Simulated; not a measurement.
Input for the program (plane-wave DFT, PAW):

```yaml
crystal:
  lattice:
    - [1.5896169267, 0.9177657605, 5.4744484693]
    - [-1.5896169267, 0.9177657605, 5.4744484693]
    - [0.0, -1.8355315211, 5.4744484693]
  atoms:
    - { symbol: Na, position: [0.5, 0.5, 0.5] }
    - { symbol: Sc, position: [0.0, 0.0, 0.0] }
    - { symbol: O, position: [0.2657649168, 0.2657649168, 0.2657649168] }
    - { symbol: O, position: [0.7342350832, 0.7342350832, 0.7342350832] }
basis:
  ecutwfc: 420
kpoints:
  mp_grid: { grid: [9, 9, 9] }
  band_path:
    path:
      - [[0.0, 0.0, 0.0], [0.5, 0.5, 0.5], [0.81459669, 0.18540331, 0.5]]
      - [[0.5, -0.18540331, 0.18540331], [0.5, 0.0, 0.0], [0.0, 0.0, 0.0], [0.34270165, -0.34270165, 0.0]]
      - [[0.65729835, 0.0, 0.34270165], [0.5, 0.0, 0.5], [0.0, 0.0, 0.0]]
    npoints: 14
hamiltonian:
  xc: pbe
scf:
  occupations: { method: gaussian, width: 0.02 }
  n_extra_bands: 10
output:
  forces: true
  stress: true
  eigenvalues: true
  populations: true
  dos: { projected: true, de: 0.02, nscf_kmesh: { grid: [14, 14, 14] } }
  bader: true
```

Command:
```bash
dft run input.yaml --threads 1 --pin off --max-ram 2560MiB --backend cpu --events-out ev --progress --plain --runs-dir out
```

Method: DFT PBE, scalar-relativistic, plane waves, PAW.

From the run's log, abridged (iterations and final results):

```
SCF iter   1: F=—  HF=-4763.527659 eV  |F-HF|=—  |Δ(HF+E_count)|=         —  Δρ=7.95e-4  dr2=1.13e-4  ethr=1.77e-3  ⟨swp⟩=6.0  Hψ=8907  notcnv=0  defer=45
SCF iter   2: F=—  HF=-4763.527905 eV  |F-HF|=—  |Δ(HF+E_count)|=   2.46e-4  Δρ=5.07e-4  dr2=7.27e-5  ethr=3.54e-7  ⟨swp⟩=2.6  Hψ=4715  notcnv=0  defer=216
SCF iter   3: F=—  HF=-4763.527905 eV  |F-HF|=—  |Δ(HF+E_count)|=   1.72e-7  Δρ=2.77e-4  dr2=1.18e-5  ethr=2.27e-7  ⟨swp⟩=2.0  Hψ=2519  notcnv=0  defer=216
SCF iter   4: F=—  HF=-4763.527960 eV  |F-HF|=—  |Δ(HF+E_count)|=   5.47e-5  Δρ=8.31e-5  dr2=8.92e-7  ethr=3.70e-8  ⟨swp⟩=2.0  Hψ=2529  notcnv=0  defer=216
SCF iter   5: F=-4763.527967 eV  HF=-4763.527966 eV  |F-HF|=3.43e-7  |Δ(HF+E_count)|=   6.67e-6  Δρ=1.86e-5  dr2=4.56e-8  ethr=2.79e-9  ⟨swp⟩=2.2  Hψ=2722  notcnv=0  defer=216
SCF iter   6: F=-4763.527967 eV  HF=-4763.527967 eV  |F-HF|=5.29e-9  |Δ(HF+E_count)|=   3.55e-7  Δρ=2.68e-6  dr2=1.77e-9  ethr=1.43e-10  ⟨swp⟩=5.7  Hψ=7991  notcnv=0
SCF 1 converged in 6 iterations: F = -4763.527967 eV  dr2 = 1.77e-9
SCF converged after 6 iterations
Free energy (F): -4763.527967 eV
Harris-Foulkes:  -4763.527967 eV  (|F-HF|=5.29e-9)
Internal energy: -4763.527967 eV  (E = F + TS)
E sigma→0 (E₀):  -4763.527967 eV
Fermi energy:    8.913335 eV
--- Per-component energies (eV) ---
  E_band       = -334.794225
  E_kinetic    = 736.714121
  E_local      = -2507.789446  (includes V_loc(G=0)·N_el)
  E_nonlocal   = 289.556083
  E_hartree    = 872.006548
  E_xc         = -294.813385
  E_vxc        = -372.745332  (∫ρ·V_xc dr)
  E_paw        = -1533.127858  (= ΣΔE_a)
  E_vpaw       = -224.548325  (= ΣTr[D̂ρ^β])
  E_aug_tail   = 0.004837  (compensation charges beyond the density's cutoff)
  E_ewald      = -2326.078867
  E_smearing   =  0.000000  (= −TS)
--- Forces (eV/Å), atoms counted from 1 ---
  atom   1  Na     0.00000000     0.00000000     0.00000000
  atom   2  Sc     0.00000000     0.00000000     0.00000000
  atom   3  O      0.00000000     0.00000000     0.00344071
  atom   4  O      0.00000000     0.00000000    -0.00344071
--- Stress (GPa, compression-positive) ---
        0.025444       0.000000       0.000000
        0.000000       0.025444       0.000000
        0.000000       0.000000      -0.021708
  P = ⅓ Tr σ = 0.0097 GPa (0.097 kbar)
--- Band table (eV; the first three rows and the last of 85) ---
  k-point 0: bands = ["-42.4152", "-40.1698", "-18.9807", "-18.5699", "-18.5699", "-14.3521", "-14.2913", "-14.2913", "-9.3785", "-8.2288", "3.5487", "4.9735", "4.9735", "6.5859", "6.8795", "6.8795", "11.8354", "11.8898", "11.8898", "12.5709", "14.6445", "14.6445", "15.9247", "18.1133", "23.7179", "24.9852"]
  k-point 1: bands = ["-42.4139", "-40.1620", "-18.9603", "-18.6460", "-18.5829", "-14.3475", "-14.3105", "-14.2950", "-9.2547", "-8.2830", "3.7273", "4.8157", "5.0361", "6.3846", "6.7034", "6.7478", "11.8109", "12.0754", "12.2989", "12.5942", "14.3374", "14.6496", "16.5956", "18.2673", "23.0057", "23.8879"]
  k-point 2: bands = ["-42.4104", "-40.1422", "-18.9121", "-18.8281", "-18.6156", "-14.3583", "-14.3349", "-14.3044", "-8.9629", "-8.3995", "4.1299", "4.6516", "5.1762", "5.4039", "6.4731", "6.7466", "11.6219", "12.4975", "12.6442", "13.0604", "14.5436", "14.6939", "17.3832", "18.7692", "21.5770", "22.7136"]
  k-point 84: bands = ["-42.4138", "-40.1621", "-18.9580", "-18.6462", "-18.5829", "-14.3610", "-14.3098", "-14.2950", "-9.1257", "-8.4137", "4.3872", "4.5489", "5.0710", "5.9816", "6.4126", "6.6933", "11.7964", "12.0876", "12.3941", "13.1874", "14.6806", "15.0332", "15.1725", "18.3865", "22.7143", "24.4541"]
--- Löwdin populations: 4 sites ---
  site symbol q [e]
     0     Na      8.2602
     1     Sc      9.8825
     2      O      6.8690
     3      O      6.8690
  spilling = 0.003729 (of n_electrons = 32.000000)
--- Bader charges: 4 sites ---
  site symbol charge [e]  shift [e]
     0     Na      0.8477     0.0005
     1     Sc      1.9808     0.0005
     2      O     -1.4143     0.0000
     3      O     -1.4143     0.0000
  estimated error of the sums over rays = 5.9e-4 e
```

The run converged.

Time: 3.2 min on 1 thread of Intel(R) Xeon(R) Processor @ 2.50GHz (Skylake/Cascade Lake), with other jobs on the host, peak memory 0.48 GiB.